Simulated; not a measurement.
Sb: pressure against volume scale

Results calculated with an electronic-structure code, not measured. Periodic Kohn-Sham DFT of a crystal at fixed atoms, scaled to volume_scale times the given cell; pressure positive in compression, energy less spherical unpolarised free atoms, largest_vzz the field gradient of largest size among the nuclei.

The cell before it is scaled or strained (space group Pm-3m, No. 221):
```
CELL_PARAMETERS angstrom
3.16000 0.00000 0.00000
0.00000 3.16000 0.00000
0.00000 0.00000 3.16000
ATOMIC_POSITIONS crystal
Sb 0.00000 0.00000 0.00000
```

Settings of every row: method frozen-core PAW; functional PBE; relativity scalar; k mesh 12x12x12; filling fermi-dirac; smearing width 0.08 eV; wave cutoff 420 eV; paw set soft_2.

Atom start moment: 0 on all atoms.

Limits: no spin-orbit coupling on heavy atoms.

| row | volume scale | V (Å³/atom) | pressure (GPa) |
| --- | --- | --- | --- |
| 1 | 0.9405 | 29.677 | 0.821 |
| 2 | 0.98 | 30.923 | -1.304 |
| 3 | 1 | 31.554 | -2.212 |
| 4 | 1.02 | 32.186 | ? |
| 5 | 1.06 | 33.448 | -4.396 |

Question: what pressure should row 4 give?

Worked fit of pressure. Take u = (V_r/V)^(2/3) − 1 with V_r = 31.238 Å³ an atom, which is twice the finite (Eulerian) strain; such expansions in the strain, on which the Birch-Murnaghan equation of state is built, carry the rest volume and the bulk modulus. The shown rows have u = 0.03477, 0.00678, -0.00669, -0.04455. Least squares give pressure = −1.7699 + 67.681 × u + 196.16 × u² GPa; a straight line predicts inner rows, each left out in turn, worse (root mean square 0.2 against 0.0041 GPa). The rows lie off it by 0.000, -0.002, 0.002, 0.000. The pressure vanishes at u = 0.0244, or V = 30.13 Å³ an atom, and there the bulk modulus at fixed shape and fractions is B = −V dP/dV = (2/3)(1 + u) dP/du = 52.8 GPa. The withheld row has u = -0.01973, so the fit gives −1.7699 + 67.681 × (-0.01973) + 196.16 × (-0.01973)² = -3.029 GPa.

The calculation gave -3.024 GPa. The fit lies 0.005 GPa (0.096 % of the column's range) below it; its largest miss of a shown row is 0.002 GPa.

Timing: 5 timed runs behind this took 3.2 to 10 s of wall time each (median 4 s), on one thread (processor not recorded). The program was a development build.
